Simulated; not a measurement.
## Si$_{3}$Mo$_{5}$: where the heat goes in a short trajectory

All numbers below come from DFT PBE, scalar-relativistic, plane waves, PAW. Cutoff 420 eV, shifted (0.0, 0.0, 0.5 steps) 3×3×4 k-points, Fermi–Dirac smearing of 0.05 eV. The mesh is coarse. No spin polarisation.

16 atoms start on the lattice sites below (V = 233.6 Å³, 1.00 times the source cell's; static pressure -0.04 GPa, largest force component 0.04 eV/Å) with velocities drawn for 300 K; Langevin thermostat aiming at the same temperature, fixed cell, 93 steps of 3 fs.

```
Si Mo
1.0
     7.29796    0.00000    0.00000
    -3.64898    6.32022    0.00000
     0.00000    0.00000    5.06448
Si Mo
6 10
Direct
  0.39420 0.39420 0.75000
  0.60580 0.00000 0.75000
  0.00000 0.60580 0.75000
  0.60580 0.60580 0.25000
  0.39420 0.00000 0.25000
  0.00000 0.39420 0.25000
  0.66667 0.33333 0.00000
  0.33333 0.66667 0.00000
  0.33333 0.66667 0.50000
  0.66667 0.33333 0.50000
  0.76003 0.76003 0.75000
  0.23997 0.00000 0.75000
  0.00000 0.23997 0.75000
  0.23997 0.23997 0.25000
  0.76003 0.00000 0.25000
  0.00000 0.76003 0.25000
```

```csv
t (fs),T (K),kinetic energy (meV/atom),potential energy over the first frame (meV/atom),P with the kinetic part (GPa)
0.0,281,36.4,0.0,0.23
18.0,241,31.2,16.9,0.80
36.0,273,35.3,27.9,1.06
54.0,154,19.9,33.1,0.92
72.0,244,31.6,36.3,0.99
90.0,241,31.1,30.5,0.87
108.0,356,46.1,16.4,0.81
126.0,268,34.6,23.2,1.25
144.0,294,38.0,28.9,1.63
162.0,254,32.8,46.0,2.00
180.0,310,40.1,46.8,1.86
198.0,340,44.0,34.3,1.48
216.0,265,34.2,33.0,1.46
234.0,328,42.5,34.5,1.58
252.0,345,44.6,35.5,1.47
270.0,193,24.9,42.6,1.49
```

T counts 3N degrees of freedom. Means over every step of the second half, not only the rows shown: T = 292 K, kinetic energy 37.7 meV/atom, potential energy 38.2 meV/atom, P = 1.63 GPa.

Task: Does the potential energy follow equipartition for harmonic vibrations?

Result: In a harmonic crystal each vibration holds as much potential as kinetic energy on average; T is counted on all 3N degrees of freedom here, and the thermostat also drives the centre of mass, which has no potential energy, so the share is (N − 1)/N of the kinetic energy, 35.3 meV/atom. The run has 38.2, a ratio of 1.08. That is near one, as for a crystal vibrating about its sites. So short a run gives a rough mean. Electronic entropy is part of the potential energy at this smearing.

Task: Split the rise of pressure into the kinetic part and the rest. Can a thermal Grüneisen parameter be estimated?

Result: The program counts the kinetic part as N k_B T/V = 0.28 GPa. The pressure lies 1.67 GPa over the static one in all, so the forces add 1.39 GPa. For a harmonic mode with ω ∝ V^(−γ) and an amplitude that scales with the cell, the forces add (2γ − 2/3)U/V, which needs no equipartition; when U equals the kinetic energy K, this and the kinetic part 2K/(3V) sum to the Mie–Grüneisen γE_th/V. With U = N × 38.2 meV, γ = 1/3 + V ΔP_forces/(2U) = 1.99, for harmonic vibrations a mean over the modes weighted by their potential energy, for uniform scaling of the cell (in a layered or otherwise anisotropic crystal this differs from γ under hydrostatic pressure). Most solids fall between 1 and 3, and tetrahedral, framework and layered ones often lower; anharmonic motion and pressure swings in a cell of 16 atoms make this value uncertain by tenths or more.

Cost: 1 run of about 43 core-minutes (earlier runs that led there not counted), on Intel Xeon Processor @ 2.70GHz (shared hosts).